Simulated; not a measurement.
# VH₂: how the free axis answers a strain

VH₂, Fm-3m, a = 4.210 Å. The structure is a COD entry; whether it is the stable form wasn't checked. The program: PBE, PAW, 420 eV, Γ-centred 12×12×8 mesh on 6 atoms, Gaussian smearing 0.10 eV; no spin polarisation. Series: uniaxial strain along c, with a, b and atoms relaxed; x is the strain in per cent. The axes a, b, c are those of the computed cell (2.977, 2.977, 4.210 Å), along [1 1 0], [-1 1 0], [0 0 1] of the cell named above. y is the change of a in per cent of 2.977 Å.

| x (%) | y (%) |
| --- | --- |
| -3.0 | ? |
| -2.0 | 0.59 |
| -1.0 | 0.29 |
| 0.0 | 0.00 |
| 1.0 | -0.29 |
| 2.0 | -0.57 |
| 3.0 | -0.84 |

Question: Fit y = c1 x + c2 x² to the other rows, say what c1 measures, and predict the missing y.

Answer: Least squares on the rows shown. y = −0.2894 x + 0.002898 x². So −c1 = 0.289 is Poisson's ratio for this pair of axes. At x = -3.0 the fit asked for gives 0.89 %. The run gave 0.90 %, so the fit is 0.01 % too low, a small miss on the scale of the series.

Wall time of the runs with 6 atoms in the input, where recorded: PBE single point, 5.2 s; PBE cell relaxation (6 runs), 31 to 35 s each. They ran on one thread (processor not recorded). Each time covers all that its run computed. The program was a development build.
